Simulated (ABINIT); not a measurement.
Here is an ABINIT 10.8.3 (patched build) calculation.

The input run.abi:

```
# Pseudopotentials
pp_dirpath "./"
pseudos "Se.GGA_PBE-JTH.xml, Ti.GGA_PBE-JTH.xml"

# Structure
acell 3.559 3.559 6.22 Angstrom
rprim
     1.0000000000     0.0000000000     0.0000000000
    -0.5000000000     0.8660254038     0.0000000000
     0.0000000000     0.0000000000     1.0000000000
ntypat 2
znucl 34 22
natom 4
typat 1 1 2 2
xred
     0.6565190000     0.3386410000     0.7469980000
     0.3336700000     0.6599050000     0.2480840000
    -0.0009850000    -0.0047120000     0.5036160000
    -0.0126920000     0.0060950000    -0.0012750000
chkprim 0
chksymtnons 0
tolsym 1.0e-6

# Plane-wave basis
ecut 15.0
pawecutdg 30.0

# k points
kptopt 1
ngkpt 9 9 5
nshiftk 1
shiftk 0.0 0.0 0.0

# Exchange and correlation
ixc 11

# Bands and occupations
nband 22
occopt 3
tsmear 0.05 eV

# SCF cycle
nstep 100
tolvrs 1.0e-9

# Output
iomode 3
prtwf 0
prtden 0
prteig 0
prtebands 0
enunit 1
```

Potentials or basis: JTH PAW PBE v2.0.

Run with:

```bash
$ abinit run.abi > log 2>&1
```

(1) What does it give for the pressure?

(2) What does it give for the largest force?

Results:

(1) 5.0 GPa.

(2) 0.479 eV/Å.

Run time: the PBE single point behind this (4 atoms in its input) took 3.3 min (wall time) on one thread of Arm Neoverse V2. The host was shared with other jobs, which can slow a run.
